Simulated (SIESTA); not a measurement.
ZrO2:

```
CELL_PARAMETERS angstrom
5.14870 0.00000 0.00000
0.00000 5.20230 0.00000
-0.84776 0.00000 5.25516
ATOMIC_POSITIONS crystal
Zr 0.27620 0.46030 0.70900
Zr 0.72380 0.96030 0.79100
Zr 0.72380 0.53970 0.29100
Zr 0.27620 0.03970 0.20900
O 0.06940 0.16850 0.84630
O 0.93060 0.66850 0.65370
O 0.93060 0.83150 0.15370
O 0.06940 0.33150 0.34630
O 0.44900 0.74410 0.97920
O 0.55100 0.24410 0.52080
O 0.55100 0.25590 0.02080
O 0.44900 0.75590 0.47920
```

Base run:

| Property | Result |
| --- | --- |
| Program | SIESTA 5.4.2 |
| Functional | PBE |
| Potentials or basis | PseudoDojo 0.4 standard (PBE files) |
| Basis | DZP (energy shift 0.01 Ry) |
| Grid cutoff | 800 Ry |
| Energy shift | 0.01 Ry |
| k mesh | 5 × 5 × 5 |
| Occupations | fermi-dirac, width 0.05 eV |
| Spin | no spin polarisation |

Its results: band gap on the k mesh 3.45 eV, indirect (least direct gap 3.52 eV); pressure 7.7 GPa; largest force 0.441 eV/Å.

Problem. The run is repeated on the same cell with these changes: basis from DZP (energy shift 0.01 Ry) to TZP (energy shift 0.01 Ry). What comes out?

Solution. Band gap on the k mesh 3.47 eV, indirect (least direct gap 3.54 eV); pressure 5.5 GPa; largest force 0.285 eV/Å.

Caveats: semicore shells carry a single zeta, which can move pressures by several GPa and volumes by a few percent; the basis of atomic orbitals isn't converged, which shifts pressures, moduli and gaps.

Timing: of two timed runs behind this (PBE band structure; inputs of 12 atoms), the shorter needed 2.4 min of wall time and the longer 3.8 min, on one thread of Arm Neoverse V1. Launch command of the longer: `siesta < ZrO2.fdf > ZrO2.out 2>&1`. The hosts were shared with other jobs.
